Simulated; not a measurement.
Li interstitial in InP

These are results of DFT PBE, scalar-relativistic, plane waves, PAW, not measurements. Settings: 420 eV cutoff, 2×2×2 k-mesh, shifted by half a step, Gaussian smearing of 0.01 eV, collinear spin in charge 0 alone.

Host crystal, relaxed:

```
In P
1.0
     4.20628    0.00000    0.00000
    -2.10314    3.64274    0.00000
     0.00000    0.00000    6.90505
In P
2 2
Direct
  0.66667 0.33333 0.50017
  0.33333 0.66667 0.00017
  0.66667 0.33333 0.87483
  0.33333 0.66667 0.37483
```

Supercell of 36 atoms, rows in host cell vectors: 1 -1 1; 1 2 1; -2 -1 1. Atoms relax at the host's cell from a start displaced at random by 0.06 Å near the defect, so other minima may exist. The cell is small, so energies carry finite-size errors of tenths of an eV. The host's Kohn–Sham gap is 0.50 eV.

Starting moments were lost in some runs.

Defect: Li interstitial, charge +1.

Command:

```bash
dft run input.yaml --threads 4 --pin off --max-ram 10240MiB --backend cpu --events-out ev --progress --plain --runs-dir out
```

The input:

```yaml
crystal:
  lattice:
    - [6.3094134886, -3.6427415761, 6.9050500627]
    - [0.0, 7.2854831521, 6.9050500627]
    - [-6.3094134886, -3.6427415761, 6.9050500627]
  atoms:
    - { symbol: In, position: [0.6105735978, 0.2778134559, 0.6095335879] }
    - { symbol: In, position: [0.2784469541, 0.6099485641, 0.6094889478] }
    - { symbol: In, position: [0.9419306066, 0.281946131, 0.2815448253] }
    - { symbol: In, position: [0.2825659166, 0.2819668255, 0.9409362752] }
    - { symbol: In, position: [0.6105072251, 0.6099342396, 0.277385151] }
    - { symbol: In, position: [0.9443466545, 0.943761745, 0.6112959315] }
    - { symbol: In, position: [0.2825940675, 0.941346953, 0.2814927305] }
    - { symbol: In, position: [0.9443212535, 0.6116838535, 0.9432576295] }
    - { symbol: In, position: [0.6123872145, 0.9437194111, 0.9433560972] }
    - { symbol: In, position: [0.2217033179, 0.2209892819, 0.5553696636] }
    - { symbol: In, position: [0.8908562494, 0.5557524901, 0.5552817287] }
    - { symbol: In, position: [0.5564069721, 0.2209644644, 0.2206530433] }
    - { symbol: In, position: [0.8836665047, 0.2253373852, 0.879634788] }
    - { symbol: In, position: [0.2216776567, 0.5556171744, 0.2206393202] }
    - { symbol: In, position: [0.5563759149, 0.8902138428, 0.5553384215] }
    - { symbol: In, position: [0.8816168175, 0.8814573208, 0.2259812295] }
    - { symbol: In, position: [0.5563488628, 0.555742808, 0.8897495292] }
    - { symbol: In, position: [0.2255680908, 0.8784275023, 0.8855809629] }
    - { symbol: P, position: [0.7338459012, 0.4063127114, 0.7327561274] }
    - { symbol: P, position: [0.4069045609, 0.7331929854, 0.7327578896] }
    - { symbol: P, position: [0.0708153034, 0.4035905174, 0.4033040442] }
    - { symbol: P, position: [0.4043724223, 0.4036162741, 0.0697639212] }
    - { symbol: P, position: [0.7337940309, 0.733183879, 0.4058589253] }
    - { symbol: P, position: [0.0715505418, 0.0699618217, 0.7353518634] }
    - { symbol: P, position: [0.4043061053, 0.0701556213, 0.4032712116] }
    - { symbol: P, position: [0.0714838029, 0.7347246513, 0.069703286] }
    - { symbol: P, position: [0.7417160189, 0.0709809203, 0.0687060475] }
    - { symbol: P, position: [0.3475574126, 0.3469470037, 0.6783750597] }
    - { symbol: P, position: [0.0155758236, 0.6805147733, 0.6800347265] }
    - { symbol: P, position: [0.6793892396, 0.3469340304, 0.346519721] }
    - { symbol: P, position: [0.0175578209, 0.3459506409, 0.0155803855] }
    - { symbol: P, position: [0.34751812, 0.6787689149, 0.346491901] }
    - { symbol: P, position: [0.6811034864, 0.0149375882, 0.6801057996] }
    - { symbol: P, position: [0.0154749713, 0.0143507032, 0.3434920774] }
    - { symbol: P, position: [0.6810922788, 0.6804750403, 0.0145226082] }
    - { symbol: P, position: [0.3453986232, 0.0154115436, 0.0135790495] }
    - { symbol: Li, position: [0.0813744312, 0.0849790998, 0.0756064134] }
  host:
    lattice:
      - [4.2062756591, 0.0, 0.0]
      - [-2.1031378295, 3.6427415761, 0.0]
      - [0.0, 0.0, 6.9050500627]
    atoms:
      - { symbol: In, position: [0.6666666667, 0.3333333333, 0.5001684392] }
      - { symbol: In, position: [0.3333333333, 0.6666666667, 0.0001684392] }
      - { symbol: P, position: [0.6666666667, 0.3333333333, 0.8748325608] }
      - { symbol: P, position: [0.3333333333, 0.6666666667, 0.3748325608] }
total_charge: 1
basis:
  ecutwfc: 420
  xc_grid: 2
kpoints:
  mp_grid: { grid: [2, 2, 2], shift: [0.5, 0.5, 0.5] }
hamiltonian:
  xc: pbe
scf:
  occupations: { method: gaussian, width: 0.01 }
output:
  forces: true
  stress: false
  eigenvalues: true
  charged_corrections:
    defect_position: [0.05952381, 0.05952381, 0.05952381]
    epsilon: [[13.8952, 0.0, 0.0], [0.0, 13.8952, 0.0], [0.0, 0.0, 14.9082]]
  write_density: true
  write_potential: true
  elf: true
  volumetric_format: npy
relax:
  adjacent_minimum: "off"
  f_tol: 0.025
  max_steps: 45
```

From the output:

```
Warning: RAYON_NUM_THREADS=4 ignored (pool sized by the plan → 4); use --threads N
Crystal: 37 atoms, lattice volume = 952.216 Å³
Basis set: ecut = 420 eV, 18581 PW (Γ), exchange–correlation on 144×144×144 points (8 copies of the dense FFT grid, shifted against one another)
Bands: 200, of which v1, the nominal top of the filled ones, is band 163 counted from 1 (162 counted from 0)
Symmetry: 1 space group operations
Space group: P1 (ITA 1), of the structure as read, at distance tolerance 9.8e-5 Å
k-points: 4 of 8 (time reversal used)
relax step   1: F+E_penalty+E_count = -114584.17182942 eV  Δ(F+E_penalty+E_count) = +0.000e0 eV  max|allowed force component| = 3.894e-1 eV/Å  Δτ_max = 0.0000 Å
relax step   2: F+E_penalty+E_count = -114584.21009209 eV  Δ(F+E_penalty+E_count) = -3.826e-2 eV  max|allowed force component| = 2.164e-1 eV/Å  Δτ_max = 0.0807 Å
relax step   3: F+E_penalty+E_count = -114584.22176080 eV  Δ(F+E_penalty+E_count) = -1.167e-2 eV  max|allowed force component| = 1.110e-2 eV/Å  Δτ_max = 0.0487 Å
relax step   4: F+E_penalty+E_count = -114584.22176115 eV  Δ(F+E_penalty+E_count) = -3.473e-7 eV  max|allowed force component| = 1.108e-2 eV/Å  Δτ_max = 0.0000 Å
SCF converged after 3 iterations
Free energy (F): -114584.221761 eV
E sigma→0 (E₀):  -114584.221761 eV
Fermi energy:    7.063546 eV
```

The relaxation gained 0.05 eV in 4 steps. The run took 3.4 min on 4 threads of Arm Neoverse V1, with other jobs on the host, peak memory 3.5 GiB.